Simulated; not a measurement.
Crystal: CeNi2As2.

```
CELL_PARAMETERS angstrom
-2.00715 2.00715 5.04639
2.00715 -2.00715 5.04639
2.00715 2.00715 -5.04639
ATOMIC_POSITIONS crystal
Ce 0.00000 0.00000 0.00000
As 0.36656 0.36656 0.00000
As 0.63344 0.63344 0.00000
Ni 0.75000 0.25000 0.50000
Ni 0.25000 0.75000 0.50000
```

The cell is a database's computed one.

Below is the output of the program for this cell. Logs are shortened: lines on timing, memory, paths and dates and some standing lists are left out, and cuts for length are marked.

```text
Warning: RAYON_NUM_THREADS=2 ignored (pool sized by the plan → 2); use --threads N
basis.fft_grid_basis auto: the FFT boxes are laid along the combinations [[1, 0, 1], [0, 1, 1], [0, 0, 1]] of the cell's own vectors, 4.014, 4.014 and 5.790 Å long. The dense box has 27×27×40 points. Along the cell's own vectors, as sized, it would have 40×40×40, 2.19 times as many. Of the 8 symmetry operations that the crystal satisfies within crystal.symmetry.tolerance (time reversal apart; of a slab, those that keep its plane) the dense box along the cell's own vectors carries 8, and the one as laid loses 6 of those. basis.fft_grid_basis: typed keeps the cell's own vectors: state it where this run's energies or levels are differenced outside the engine with another run's, or held beside a run that keeps those vectors.
band count auto-derived: 49 (N_el = 78.0; filled up to band 39; 48 by the electrons, moments and atoms)
Engine: dft, x86_64-unknown-linux-gnu
Pseudopotentials: kind: paw
Pseudopotential: Ce, paw, valence charge 12, recommended cutoff 420 eV (normal), Ce.paw
Pseudopotential: As, paw, valence charge 15, recommended cutoff 420 eV (normal), As.paw
Pseudopotential: Ni, paw, valence charge 18, recommended cutoff 420 eV (normal), Ni.paw
Functional definition: PBEsol
  exchange = pbesol_x
  correlation = pbesol_c
Crystal: 5 atoms, lattice volume = 81.320 Å³
Basis set: ecut = 420 eV, 1621 PW (Γ), FFT grids on a1+a3, a2+a3, a3, exchange–correlation on 54×54×80 points (8 copies of the dense FFT grid, shifted against one another)
[... 64 lines left out ...]
  E_xc         = -552.129505
  E_vxc        = -629.839762  (∫ρ·V_xc dr)
  E_paw        = -12176.244485  (= ΣΔE_a)
  E_vpaw       = -571.283752  (= ΣTr[D̂ρ^β])
  E_aug_tail   = 0.001051  (compensation charges beyond the density's cutoff)
  E_ewald      = -9399.633153
  E_core_change = 2.553731  (= ΣΔE_core)
  E_smearing   = -0.052389  (= −TS)
  E_closure    = -0.000000  (closes the sum)
  Σ components = -27724.936653   (vs F -27724.936653, Δ=0.00e0)
--- Forces (eV/Å), atoms counted from 1 ---
  atom   1  Ce     0.00000000     0.00000000    -0.00000000
  atom   2  As    -0.00000000     0.00000000     0.28580883
  atom   3  As     0.00000000    -0.00000000    -0.28580883
  atom   4  Ni    -0.00000000     0.00000000     0.00000000
  atom   5  Ni     0.00000000    -0.00000000    -0.00000000
  max |Σ_I F_I| component: 4.16e-17 eV/Å
--- Stress (GPa, compression-positive) ---
       -1.022658      -0.000000      -0.000000
       -0.000000      -1.022658       0.000000
       -0.000000       0.000000      -1.389906
  P = ⅓ Tr σ = -1.1451 GPa (-11.451 kbar)
--- Band table (eV; the first three rows and the last of 150) ---
  k-point 0 ↑: bands = ["-86.7096", "-86.7059", "-47.3303", "-47.3253", "-47.2661", "-47.2661", "-47.2405", "-47.2405", "-19.7423", "-19.7108", "-19.7108", "-19.6964", "-19.6964", "-19.6927", "-19.6355", "-19.6353", "-19.6277", "-19.6237", "-18.4055", "-1.3439", "-1.1039", "-1.1039", "2.6872", "5.6973", "9.4328", "12.2612", "12.2612", "12.6305", "12.6305", "13.0616", "13.2068", "14.2037", "14.4076", "14.6189", "14.6189", "14.7481", "15.1321", "15.3789", "16.0707", "16.0707", "16.4784", "16.5335", "16.5496", "16.6667", "16.6667", "17.8519", "17.8519", "19.1080", "19.6156"]
  k-point 1 ↑: bands = ["-86.7094", "-86.7061", "-47.3300", "-47.3255", "-47.2665", "-47.2629", "-47.2438", "-47.2402", "-19.7422", "-19.7116", "-19.7108", "-19.6966", "-19.6962", "-19.6926", "-19.6353", "-19.6350", "-19.6277", "-19.6239", "-18.3987", "-1.3243", "-1.2059", "-1.1477", "2.9440", "5.6169", "9.6291", "11.8277", "12.1016", "12.2882", "12.7521", "13.2006", "13.3022", "14.2191", "14.3777", "14.5464", "14.5643", "14.6207", "15.1504", "15.4741", "15.8487", "16.2287", "16.5420", "16.5432", "16.5689", "16.6510", "16.6551", "17.0991", "18.1908", "19.1964", "19.3881"]
  k-point 2 ↑: bands = ["-86.7088", "-86.7066", "-47.3292", "-47.3262", "-47.2674", "-47.2546", "-47.2523", "-47.2395", "-19.7421", "-19.7132", "-19.7111", "-19.6972", "-19.6958", "-19.6922", "-19.6349", "-19.6342", "-19.6283", "-19.6244", "-18.3815", "-1.3828", "-1.2787", "-1.2569", "3.4775", "5.4764", "9.8144", "11.1366", "11.3881", "12.3875", "12.9379", "13.4101", "13.4409", "14.1623", "14.2076", "14.4068", "14.4457", "14.4471", "15.2106", "15.5503", "15.6179", "16.4198", "16.5507", "16.5631", "16.5991", "16.6020", "16.6232", "16.7629", "18.8812", "19.1776", "19.2490"]
  k-point 74 ↓: bands = ["-86.7072", "-86.7036", "-47.3254", "-47.3206", "-47.2644", "-47.2643", "-47.2403", "-47.2402", "-19.7429", "-19.7126", "-19.7122", "-19.6941", "-19.6939", "-19.6913", "-19.6370", "-19.6338", "-19.6260", "-19.6257", "-18.2382", "-1.3708", "-1.0560", "-0.9666", "3.9391", "4.2193", "10.8549", "12.0516", "12.1806", "12.2665", "12.4768", "12.8991", "13.2530", "13.6776", "14.6616", "14.7025", "14.8423", "15.4815", "15.6030", "16.2685", "16.3676", "16.4441", "16.6825", "16.6976", "16.8327", "17.0389", "17.0968", "17.1427", "18.0476", "18.0697", "18.7225"]
```

Question: Write the input and the command behind it.

Answer: Single point with PBEsol, collinear spin, random start. The files as run (others can give the same):

input.yaml
```yaml
crystal:
  lattice:
    - [-2.0071461965, 2.0071461965, 5.046394377]
    - [2.0071461965, -2.0071461965, 5.046394377]
    - [2.0071461965, 2.0071461965, -5.046394377]
  atoms:
    - { symbol: Ce, position: [0.0, 0.0, 0.0], spin: 1.16 }
    - { symbol: As, position: [0.36656116, 0.36656116, 0.0] }
    - { symbol: As, position: [0.63343884, 0.63343884, 0.0] }
    - { symbol: Ni, position: [0.75, 0.25, 0.5], spin: -0.03 }
    - { symbol: Ni, position: [0.25, 0.75, 0.5], spin: 0.07 }
hamiltonian:
  xc: pbesol
  pseudopotentials: { kind: paw }
magnetization:
  spin_polarized: true
kpoints:
  mp_grid: { grid: [9, 9, 9] }
scf:
  occupations: { method: fermi_dirac, width: 0.05 }
output:
  forces: true
  stress: true
  eigenvalues: true
```

Potentials or basis: built-in PAW.
Run with:
```sh
$ dft run input.yaml --threads 2 --pin off --max-ram 5632MiB --backend cpu --events-out ev --progress --plain --runs-dir out
```

Caveat: the magnetic or orbital state may not be the lowest; spin-orbit coupling is left out, which moves the levels of the heavy elements; without U or exact exchange the f levels are misplaced, which can close gaps and shift moments and volumes; the PAW data sets come from PBE, with cores solved anew for the run's functional, which leaves a small shift of forces and pressure.

The PBEsol single point behind this (5 atoms in its input) took 34 s of wall time on 2 threads of Intel Xeon 6975P-C (Granite Rapids), with a peak memory of 0.75 GiB. The host was shared with other jobs. The program was a development build.
